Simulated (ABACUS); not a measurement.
# WO3 (Pm-3m) in ABACUS: single point with LDA

Aim: the single point of WO3 with LDA.

All numbers are computed with ABACUS 3.10.1; they aren't measurements. Logs are shortened: lines on timing, memory, paths and dates and some standing lists are left out, and cuts for length are marked.

### 1 Starting point

The structure is cubic, space group Pm-3m (No. 221). The conventional cell has a = 3.806 Å, b = 3.806 Å, c = 3.806 Å, α = 90.00°, β = 90.00°, γ = 90.00°. W (site symmetry m-3m) has 6 O at 1.90 Å as nearest neighbours. O (site symmetry 4/mmm) is surrounded by 2 W at 1.90 Å.

The cell comes from a database or a generator and needn't be the stable form of this composition.

### 2 Single point, LDA

run_abacus.py reads:

```python
"""ABACUS run from a structure file: ASE reads it, the script writes STRU, KPT and INPUT."""
import re
import subprocess
from ase.io import read
from ase.units import Bohr

atoms = read("WO3.cif")
atoms = atoms[(-atoms.numbers).argsort(kind="stable")]  # ABACUS lists atoms element by element
pseudo = {'W': 'W.upf', 'O': 'O.upf'}
orbital = {}
magmoms = None
kmesh = [6, 6, 6]
params = {
    'suffix': 'WO3',
    'calculation': 'scf',
    'basis_type': 'pw',
    'pseudo_dir': './',
    'symmetry': 1,
    'dft_functional': 'pz',
    'ecutwfc': 124,
    'pseudo_rcut': 7,
    'nspin': 1,
    'nbands': 34,
    'ks_solver': 'dav',
    'smearing_method': 'fd',
    'smearing_sigma': 0.00367493,
    'scf_thr': 1e-08,
    'scf_nmax': 100,
    'mixing_type': 'broyden',
    'mixing_beta': 0.7,
    'cal_force': 1,
    'cal_stress': 1,
    'out_chg': 1,
    'out_pot': 2,
    'out_elf': 1,
}

symbols = atoms.get_chemical_symbols()
elements = list(dict.fromkeys(symbols))
lines = ["ATOMIC_SPECIES"] + [f"{e} {atoms.get_masses()[symbols.index(e)]:.4f} {pseudo[e]}" for e in elements]
if orbital:
    lines += ["", "NUMERICAL_ORBITAL"] + [orbital[e] for e in elements]
lines += ["", "LATTICE_CONSTANT", f"{1 / Bohr:.10f}", "", "LATTICE_VECTORS"]
lines += [" ".join(f"{x:.10f}" for x in v) for v in atoms.cell]
lines += ["", "ATOMIC_POSITIONS", "Direct"]
for e in elements:
    lines += ["", e, "0.0", str(symbols.count(e))]
    for i, p in enumerate(atoms.get_scaled_positions(wrap=False)):
        if symbols[i] == e:
            mag = "" if magmoms is None else " mag " + " ".join(str(x) for x in (magmoms[i] if isinstance(magmoms[i], list) else [magmoms[i]]))
            lines.append(" ".join(f"{x:.10f}" for x in p) + " 1 1 1" + mag)
open("STRU", "w").write("\n".join(lines) + "\n")
open("KPT", "w").write("K_POINTS\n0\nGamma\n%d %d %d 0 0 0\n" % tuple(kmesh))
open("INPUT", "w").write("INPUT_PARAMETERS\n" + "".join(f"{k:<20s}{v}\n" for k, v in params.items()))

done = subprocess.run(['mpirun', '-np', '4', 'abacus'])
if done.returncode:
    raise SystemExit(done.returncode)
log = open("OUT.WO3/running_scf.log").read()
print("final energy (eV):", re.findall(r"FINAL_ETOT_IS (\S+)", log))
```

WO3.cif reads:

```cif
data_WO3
_cell_length_a 3.80620475
_cell_length_b 3.80620475
_cell_length_c 3.80620475
_cell_angle_alpha 90.00000000
_cell_angle_beta 90.00000000
_cell_angle_gamma 90.00000000
_space_group_name_H-M_alt 'P1'
_space_group_name_Hall 'P 1'
_space_group_IT_number 1
loop_
_space_group_symop_operation_xyz
'x,y,z'
loop_
_atom_site_label
_atom_site_type_symbol
_atom_site_symmetry_multiplicity
_atom_site_Wyckoff_symbol
_atom_site_fract_x
_atom_site_fract_y
_atom_site_fract_z
_atom_site_occupancy
W1 W 1 a 0.0000000000 0.0000000000 0.0000000000 1
O1 O 1 a 0.5000000000 0.0000000000 0.0000000000 1
O2 O 1 a 0.0000000000 0.5000000000 0.0000000000 1
O3 O 1 a 0.0000000000 0.0000000000 0.5000000000 1
```

Potentials or basis: PseudoDojo NC SR 0.4.1 LDA stringent, plane waves.

Started as:

```bash
$ OMP_NUM_THREADS=1 python run_abacus.py > log
```

running log:

```text
ABACUS v3.10.1

               Atomic-orbital Based Ab-initio Computation at UStc

 ------------------------------------------------------------------------------------

 READING GENERAL INFORMATION
                           global_out_dir = OUT.WO3/
                           global_in_card = INPUT
                               pseudo_dir = ./
                              orbital_dir =
                                    DSIZE = 4
                                    GSIZE = 1

 READING UNITCELL INFORMATION
                                    ntype = 2
                  lattice constant (Bohr) = 1.88973
              lattice constant (Angstrom) = 1

 READING ATOM TYPE 1
                               atom label = W
                      L=0, number of zeta = 1
                      L=1, number of zeta = 1
                      L=2, number of zeta = 1
             number of atom for this type = 1

 READING ATOM TYPE 2
                               atom label = O
                      L=0, number of zeta = 1
                      L=1, number of zeta = 1
                      L=2, number of zeta = 1
             number of atom for this type = 3

                        TOTAL ATOM NUMBER = 4
DIRECT COORDINATES
    atom                   x                   y                   z     mag                  vx                  vy                  vz
taud_W1            0.0000000000        0.0000000000        0.0000000000  0.0000        0.0000000000        0.0000000000        0.0000000000
taud_O1            0.5000000000        0.0000000000        0.0000000000  0.0000        0.0000000000        0.0000000000        0.0000000000
taud_O2            0.0000000000        0.5000000000        0.0000000000  0.0000        0.0000000000        0.0000000000        0.0000000000
taud_O3            0.0000000000        0.0000000000        0.5000000000  0.0000        0.0000000000        0.0000000000        0.0000000000

                          Volume (Bohr^3) = 372.111
                             Volume (A^3) = 55.1412

 Lattice vectors: (Cartesian coordinate: in unit of a_0)
              +3.8062                  +0                  +0
                   +0             +3.8062                  +0
                   +0                  +0             +3.8062
 Reciprocal vectors: (Cartesian coordinate: in unit of 2 pi/a_0)
            +0.262729                  -0                  +0
                   -0           +0.262729                  -0
                   +0                  -0           +0.262729
 The esolver type has been set to : ksdft_pw

                PAO radial cut off (Bohr) = 7

 Read in pseudopotential file is W.upf
                     pseudopotential type = NC
          exchange-correlation functional = SLAPWNOGXNOGC
                 nonlocal core correction = 1
                        valence electrons = 28
                                     lmax = 3
                           number of zeta = 5
                     number of projectors = 8
                           L of projector = 0
                           L of projector = 0
                           L of projector = 1
                           L of projector = 1
                           L of projector = 2
                           L of projector = 2
                           L of projector = 3
                           L of projector = 3
 XC functional updated to : pz
          exchange-correlation functional = PZ
                PAO radial cut off (Bohr) = 7

 Read in pseudopotential file is O.upf
                     pseudopotential type = NC
          exchange-correlation functional = SLA PW NOGXNOGC
                 nonlocal core correction = 1
                        valence electrons = 6
                                     lmax = 2
                           number of zeta = 2
                     number of projectors = 5
                           L of projector = 0
                           L of projector = 0
                           L of projector = 1
                           L of projector = 1
                           L of projector = 2
 XC functional updated to : pz
          exchange-correlation functional = PZ
     initial pseudo atomic orbital number = 29

 SETUP THE ELECTRONS NUMBER
             electron number of element W = 28
       total electron number of element W = 28
             electron number of element O = 6
       total electron number of element O = 18
            AUTOSET number of electrons:  = 46
                           occupied bands = 23
                                   NBANDS = 34
                                   NLOCAL = 36

%%%%%%%%%%%%%%%%%%%%%%%%%%%%%%%%%%%%%%%%%%%%%%%%%%%%%%%%%%%%%%%%%%%%%%%%%%%%%%%%%%%%%%%%%%%%%%%%%%%%%%%%%%
 Warning: the number of valence electrons in pseudopotential > 6 for W: [Xe] 4f14 5d4 6s2
 Pseudopotentials with additional electrons can yield (more) accurate outcomes, but may be less efficient.
 If you're confident that your chosen pseudopotential is appropriate, you can safely ignore this warning.
[... 61 lines left out ...]

 SETUP K-POINTS
                                    nspin = 1
                   Input type of k points = Monkhorst-Pack(Gamma)
                                   nkstot = 216
                       right hand lattice = 1
(for reciprocal lattice: )
                             BRAVAIS TYPE = 1
                     BRAVAIS LATTICE NAME = 01. Cubic P (simple)
                                    ibrav = 1
                       right hand lattice = 1
(for k-lattice: )
                             BRAVAIS TYPE = 1
                     BRAVAIS LATTICE NAME = 01. Cubic P (simple)
                                    ibrav = 1
                       right hand lattice = 1
                        ROTATION MATRICES = 48
                               nkstot_ibz = 20
K-POINTS REDUCTION ACCORDING TO SYMMETRY
     IBZ    DIRECT_X    DIRECT_Y    DIRECT_Z  WEIGHT  ibz2bz
       1  0.00000000  0.00000000  0.00000000  0.0046       0
       2  0.16666667  0.00000000  0.00000000  0.0278       1
       3  0.33333333  0.00000000  0.00000000  0.0278       2
       4  0.50000000  0.00000000  0.00000000  0.0139       3
       5  0.16666667  0.16666667  0.00000000  0.0556       7
       6  0.33333333  0.16666667  0.00000000  0.1111       8
[... 12 lines left out ...]
      19  0.50000000  0.50000000  0.33333333  0.0278      93
      20  0.50000000  0.50000000  0.50000000  0.0046     129

                               nkstot now = 20
[... K-POINTS DIRECT COORDINATES: 20 rows ...]

           k-point number in this process = 20
       minimum distributed K point number = 20
[... stars of the k points ...]

[... K-POINTS CARTESIAN COORDINATES: 20 rows ...]

[... K-POINTS DIRECT COORDINATES: 20 rows ...]

 SETUP PLANE WAVES FOR WAVE FUNCTIONS
     energy cutoff for wavefunc (unit:Ry) = 124
              fft grid for wave functions = [ 54, 54, 54 ]
                    number of plane waves = 10635
                         number of sticks = 593

 PARALLEL PW FOR WAVE FUNCTIONS
     PROC   COLUMNS(POT)             PW
        1            149           2659
        2            149           2659
        3            148           2658
        4            147           2659
 --------------- sum -------------------
        4            593          10635

 SETUP NONLOCAL PSEUDOPOTENTIALS IN PLANE WAVE BASIS
 W non-local projectors:
 projector 1 L=0
 projector 2 L=0
 projector 3 L=1
 projector 4 L=1
 projector 5 L=2
 projector 6 L=2
 projector 7 L=3
 projector 8 L=3
 O non-local projectors:
 projector 1 L=0
 projector 2 L=0
 projector 3 L=1
 projector 4 L=1
 projector 5 L=2
      TOTAL NUMBER OF NONLOCAL PROJECTORS = 71

 Init Non-Local PseudoPotential table :
 Init Non-Local-Pseudopotential done.

                                     npwx = 2187

 Make real space PAO into reciprocal space.
       max mesh points in Pseudopotential = 701
     dq(describe PAO in reciprocal space) = 0.01
                                    max q = 1341

 number of pseudo atomic orbitals for W is 5
WARNING: norm of atomic wavefunction # 4 of atomic type W is 0.999384, renormalized
WARNING: norm of atomic wavefunction # 5 of atomic type W is 0.996631, renormalized

 number of pseudo atomic orbitals for O is 2
WARNING: norm of atomic wavefunction # 2 of atomic type O is 0.99998, renormalized

 -------------------------------------------
 SELF-CONSISTENT
 -------------------------------------------
                                 init_chg = atomic

 PW ALGORITHM --------------- ION=   1  ELEC=   1--------------------------------

 Density error is 1.80785636017
                          Error Threshold = 0.01
----------------------------------------------------------
     Energy           Rydberg                 eV
----------------------------------------------------------
 E_KohnSham     -781.8196095591      -10637.2014981389
 E_Harris       -796.5116537137      -10837.0970139090
 E_Fermi        0.5905676135         8.0350845983
----------------------------------------------------------
[... 99 lines left out ...]
 Density error is 1.89549964665e-09
                          Error Threshold = 1.35649766434e-10
----------------------------------------------------------
     Energy           Rydberg                 eV
----------------------------------------------------------
 E_KohnSham     -782.6919498502      -10649.0702966932
 E_KS(sigma->0) -782.6919347737      -10649.0700915667
 E_Harris       -782.6909855904      -10649.0571772659
 E_band         -44.5848569834       -606.6080994899
 E_one_elec     -614.2530743477      -8357.3418251465
 E_Hartree      334.9608155148       4557.3756977274
 E_xc           -120.5949174657      -1640.7780273738
 E_Ewald        -382.8047433985      -5208.3257316474
 E_entropy(-TS) -0.0000301530        -0.0004102530
 E_descf        0.0000000000         0.0000000000
 E_exx          0.0000000000         0.0000000000
 E_Fermi        0.5652889732         7.6911510515
----------------------------------------------------------

 charge density convergence is achieved
 final etot is -10649.070297 eV
 EFERMI = 7.6911510515 eV
The vacuum level is 11.94809711 eV

 STATE ENERGY(eV) AND OCCUPATIONS    NSPIN == 1
 1/20 kpoint (Cartesian) = 0.0000 0.0000 0.0000 (2174 pws)
       1       -67.3320     0.00925926
       2       -31.5317     0.00925926
       3       -31.5317     0.00925926
       4       -31.5317     0.00925926
       5       -21.5432     0.00925926
       6       -21.5113     0.00925926
[... 206 lines left out ...]
      33        23.2914        0.00000
      34        24.5823        0.00000

[... levels at 14 further k points ...]

------------------------------------------------------------------------------------------
 TOTAL-FORCE (eV/Angstrom)
------------------------------------------------------------------------------------------
                        W1         0.0000000000         0.0000000000         0.0000000000
                        O1         0.0000000000         0.0000000000         0.0000000000
                        O2         0.0000000000         0.0000000000         0.0000000000
                        O3         0.0000000000         0.0000000000         0.0000000000
------------------------------------------------------------------------------------------

----------------------------------------------------------------
 TOTAL-STRESS (KBAR)
----------------------------------------------------------------
       -62.1491776635         0.0000000000        -0.0000000000
         0.0000000000       -62.1491776635        -0.0000000000
        -0.0000000000         0.0000000000       -62.1491776635
----------------------------------------------------------------
 TOTAL-PRESSURE: -62.149178 KBAR

 --------------------------------------------
 !FINAL_ETOT_IS -10649.0702966932094569 eV
 --------------------------------------------
```

It took 39 s on 4 MPI ranks of Intel Xeon Platinum 8259CL at 2.50GHz (Skylake/Cascade Lake), shared host; peak memory 0.44 GiB.

Results:

```yaml
Free_energy: -10649.0703 eV
Pressure: -6.2 GPa
Band_gap_on_the_k_mesh: 0.53 eV, indirect (least direct gap 1.59 eV)
```

Caveat: spin-orbit coupling is left out, which moves the levels of the heavy elements. A k mesh can miss the band edges.
